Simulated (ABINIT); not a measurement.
The system is TiSeS.

```
Se Ti S
1.0
     3.48827    0.00000    0.00000
    -1.74413    3.02093    0.00000
     0.00000    0.00000    6.18189
Se Ti S
1 1 1
Cartesian
  1.7441 1.0070 1.5035
  0.0000 2.0140 6.0952
  0.0000 0.0000 4.7651
```

The cell comes from a database or a generator and needn't be the stable form of this composition.

Base run:

- Program: ABINIT 10.8.3 (patched build)
- Functional: LDA
- Potentials or basis: PseudoDojo NC SR LDA v0.4.1 standard
- Cutoff: 1170 eV
- k mesh: 7 × 7 × 4
- Occupations: fermi-dirac, width 0.05 eV
- Spin: no spin polarisation

Its results: band gap on the k mesh none (metal or under the smearing width); pressure -5.2 GPa; largest force 0.300 eV/Å.

Problem. The run is repeated on the same cell with these changes: functional from LDA to PBEsol; potentials or basis from PseudoDojo NC SR LDA v0.4.1 standard to PseudoDojo NC SR PBEsol v0.4.1 standard; cutoff from 1170 eV to 1061 eV. What comes out?

Solution. Band gap on the k mesh none (metal or under the smearing width); pressure -3.0 GPa; largest force 0.162 eV/Å.

Caveats: this functional lacks dispersion, which binds the layers, so the pressure and a relaxed spacing across them are unreliable (some runs).

Wall times with 3 atoms in the input: LDA single point, 3.1 min on one thread of Intel Xeon Platinum 8488C (Sapphire Rapids); PBEsol single point, 3.2 min on one thread of Arm Neoverse V1. Launch command: `abinit run.abi > log 2>&1`. This isn't a like-for-like benchmark. The hosts were shared with other jobs.
